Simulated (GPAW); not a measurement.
InRh, 2 atoms in the cell. Symmetry: Pm-3m, No. 221, cubic system. The conventional cell has a = 3.196 Å, b = 3.196 Å, c = 3.196 Å, α = 90.00°, β = 90.00°, γ = 90.00°. In (site symmetry m-3m) has 8 Rh at 2.77 Å as nearest neighbours. Rh (site symmetry m-3m) has 8 In at 2.77 Å as nearest neighbours. 

* Program: GPAW 26.7.0
* Task: equation of state
* Functional: r2SCAN
* Potentials or basis: GPAW PAW data sets (gpaw-data 1.2.1)
* Cutoff: 600 eV
* Basis: pw
* k mesh: 8 × 8 × 8
* Occupations: fermi-dirac, width 0.05 eV
* Spin: no spin polarisation
* Maxiter: 150
* Eos scales: [0.94, 0.96, 0.98, 1.0, 1.02, 1.04, 1.06]

Potentials or basis: GPAW PAW data sets (gpaw-data 1.2.1), pw.

Launch:

```console
$ OMP_NUM_THREADS=1 python run.py
```

Hardware: 1 thread of Arm Neoverse V2, on a shared host.

Q: Estimate the wall time of this run.

A: It took 5.5 min on 1 thread of Arm Neoverse V2, on a shared host, peak memory 1.1 GiB. Counts: scf iterations 91, plane waves 1064, bands 25, k points 35.
